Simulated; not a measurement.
Crystal: CeCuSn.

```
Ce Sn Cu
1.0
     4.58300    0.00000    0.00000
    -2.29150    3.96899    0.00000
     0.00000    0.00000    7.86500
Ce Sn Cu
2 2 2
Direct
  0.00000 0.00000 0.50000
  0.00000 0.00000 0.00000
  0.66667 0.33333 0.25000
  0.33333 0.66667 0.75000
  0.66667 0.33333 0.75000
  0.33333 0.66667 0.25000
```

Alike in all runs: program unnamed; functional PBE; potentials or basis built-in PAW; cutoff 420 eV (not typed: the program's choice for these potentials); k mesh 7 × 7 × 4; occupations fermi-dirac, width 0.05 eV.

The same cell was started in several ways:

```csv
start,free energy over the lowest (meV/atom),net moment (μB),site or absolute moments (μB),gap
"collinear spin, random start of up to 1.06 μB",0.0,1.90,Ce +0.83; Sn -0.02; Cu +0.01,none (metal or under the smearing width)
no spin polarisation,20.8,-,-,none (metal or under the smearing width)
"collinear spin, ferromagnetic start of up to 1 μB",0.0,1.90,Ce +0.83; Sn -0.02; Cu +0.01,none (metal or under the smearing width)
"collinear spin, ferrimagnetic start of up to 1 μB",4.6,0.00,"Ce +0.82, -0.82; Sn +0.00; Cu -0.00",none (metal or under the smearing width)
"collinear spin, antiferromagnetic start of up to 1 μB",4.6,0.00,"Ce +0.82, -0.82; Sn +0.00; Cu -0.00",none (metal or under the smearing width)
```

The spin-polarised runs without a constraint all converged, yet they end up to 5 meV/atom apart: a converged run can sit in a state that isn't the lowest. Allowing spin polarisation gains 21 meV/atom. A still lower state may exist.

Caveats: without U or exact exchange the f levels are misplaced, which can close gaps and shift moments and volumes; the magnetic or orbital state may not be the lowest (some runs); spin-orbit coupling is left out, which moves the levels of the heavy elements (some runs).

Time and hardware: 5 timed runs behind this (PBE single point; inputs of 6 atoms) needed 6.5 to 88 s of wall time each (median 70 s), on 2 threads of Arm Neoverse V2. Launch command: `dft run input.yaml --threads 2 --pin off --max-ram 5632MiB --backend cpu --events-out ev --progress --plain --runs-dir out`. The hosts were shared, so the times are rough. The program was a development build.
